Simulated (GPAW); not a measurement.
# TiH2 in GPAW: convergence with convergence criteria

Input of the first run (convergence criteria density=0.001 energy=0.01 eigenstates=0.0001); the others differ in this setting and in those tied to it:

The input run.py:

```python
from ase.dft.bandgap import bandgap
from ase.io import read, write
from ase.units import GPa
from gpaw import GPAW, PW

atoms = read('TiH2.xyz')

calc = GPAW(mode=PW(600),
            xc='PBE',
            kpts={'size': (9, 9, 9), 'gamma': True},
            occupations={'name': 'fermi-dirac', 'width': 0.05},
            nbands=18,
            convergence={'density': 0.001, 'energy': 0.01, 'eigenstates': 0.0001},
            maxiter=100,
            txt='gpaw.txt')
atoms.calc = calc
energy = atoms.get_potential_energy()
forces = atoms.get_forces()
stress = atoms.get_stress()
calc.write('gs.gpw')
write('result.traj', atoms)
print(f'Energy: {energy:.6f} eV')
print('Forces (eV/A):')
print(forces.round(4))
print('Stress (GPa):', (stress / GPa).round(3))
print('Fermi level:', round(calc.get_fermi_level(), 4), 'eV')
print(f'Gap: {bandgap(calc)[0]:.4f} eV, direct: {bandgap(calc, direct=True)[0]:.4f} eV')
```

The input TiH2.xyz:

```xyz
3
Lattice="-1.5965000000 1.5965000000 2.1335000000 1.5965000000 -1.5965000000 2.1335000000 1.5965000000 1.5965000000 -2.1335000000" Properties=species:S:1:pos:R:3 pbc="T T T"
Ti     0.0000000000      0.0000000000      0.0000000000
H      1.5965000000      0.0000000000      1.0667500000
H      0.0000000000      1.5965000000      1.0667500000
```

Potentials or basis: GPAW PAW data sets (gpaw-data 1.2.1), pw.

Run with:

```console
$ OMP_NUM_THREADS=1 python run.py
```

Hardware: 1 thread of Arm Neoverse V1, on a shared host.

```tsv
convergence criteria	energy less the tightest run, at zero smearing (meV/atom)	pressure (GPa)	SCF cycles	CPU time (s)	peak memory (GiB)
density=0.001 energy=0.01 eigenstates=0.0001	0.01	-1.53	6	18	0.15
default	0.00	-1.35	8	24	0.15
density=1e-05 energy=1e-05	0.00	-1.35	9	26	0.15
density=1e-05 forces=0.0001	0.00	-1.35	10	27	0.15
density=1e-06 energy=1e-06 eigenstates=1e-10	0.00	-1.35	10	29	0.15
```

Against the tightest run, the energy stays within 1 meV/atom from density=0.001 energy=0.01 eigenstates=0.0001 on; the pressure stays within 0.1 GPa from default on. The tightest run that finished is the yardstick and may itself not be fully converged.
